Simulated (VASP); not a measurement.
Here is a VASP 6.6.1 calculation.

Contents of INCAR:

```
PREC = Accurate ; ENCUT = 520
EDIFF = 1E-7 ; ISMEAR = -1
SIGMA = 0.05 ; LREAL = F
LASPH = T ; NELM = 100
ALGO = Normal ; ISIF = 2
LWAVE = F ; LCHARG = F
GGA = PE ; NBANDS = 16
```

File KPOINTS:

```
Automatic mesh
0
Gamma
  9 9 9
```

The input POSCAR:

```
SiRu
1.0
    2.9161240700      0.0000000000      0.0000000000
    0.0000000000      2.9161240700      0.0000000000
    0.0000000000      0.0000000000      2.9161240700
Ru Si
1 1
Direct
    0.0000000000      0.0000000000      0.0000000000
    0.5000000000      0.5000000000      0.5000000000
```

Potentials or basis: VASP PAW PBE potentials, release 64 (Ru_pv, Si).

The run is started by

```sh
$ cat potpaw_PBE.64/Ru_pv/POTCAR potpaw_PBE.64/Si/POTCAR > POTCAR
$ mpirun -np 1 vasp_std > vasp.out
```

(1) Predict the band gap on the k mesh.

(2) What does it give for the pressure?

Answers

(1) none (metal or under the smearing width).

(2) 5.7 GPa.

The PBE single point behind this (2 atoms in its input) took 6.8 s of wall time on one MPI rank of Intel Xeon 6975P-C (Granite Rapids). The host was shared with other jobs, which can slow a run.
